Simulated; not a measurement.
The computed numbers are results of PBE, scalar-relativistic (collinear spin) in a plane-wave PAW code at 420 eV, Γ-centred 10×10×6 mesh, 0.05 eV Gaussian smearing; PAW files: the program's generated set soft_2.

The calculation on FeX2, where X is one element, gave:

```json
{
 "Space group": "P-3m1 (No. 164)",
 "Conventional cell": "a = 4.023 Å, b = 4.023 Å, c = 7.758 Å, α = 90.00°, β = 90.00°, γ = 120.00°",
 "Volume": "36.25 Å³/atom",
 "Band gap": "zero (metallic)",
 "Density of states at the Fermi level": "about 0.8 states/(eV·atom)",
 "Magnetic state": "ferromagnetic",
 "Site spin moments": "Fe 3.44; X 0.16 μB",
 "Spin moment of the cell": "4.00 μB",
 "Bader charges": "Fe 0.87; X -0.44 e",
 "Formation energy from the elements (0 K, uncorrected)": "-0.09 eV/atom"
}
```

Sites: Fe on 1a, X on 2d.

Q: Which element is X?
A. I
B. Te
C. Sb
D. Cs

A: A. X is I, so the compound is FeI2.

The chain of runs began from a cell as deposited in COD, expanded in volume. Of that entry: the entry's cell lengths or inner coordinates differ somewhat from later room-temperature determinations. The relaxation kept the space group but changed the cell's proportions, one axis by 10 % at equal volume, so the results may not describe the measured structure. The database's entry of this formula in the relaxed cell's space group, P-3m1, has axes of 4.040 × 4.040 × 6.750 Å and 31.80 Å³/atom (1963), the relaxed one 4.023 × 4.023 × 7.758 Å and 36.25.

Scalar-relativistic only: spin–orbit splittings of the heavy atoms' levels are missing. Site moments are of spin, integrated over atomic spheres. The structure is built of weakly bound layers, and this functional has no dispersion term, so their spacing and all that hangs on it (volume, the soft elastic constants, low modes, dielectric constants) are poorly given. Compounds of this kind are often insulators, Mott or charge-transfer ones with an open 3d shell, so the metal found may come from the functional, which lacks a U or exact exchange, or from the structure.

Time and hardware: 8 of the runs behind this (inputs of 3 atoms) took 25 to 41 s of wall time each (median 33 s), on 4 threads of Intel Xeon Platinum 8488C (Sapphire Rapids). Launch command: `dft run input.yaml --threads 4 --pin off --max-ram 7168MiB --backend cpu --events-out ev --progress --plain --runs-dir out`. The hosts were shared, and the program was a development build.
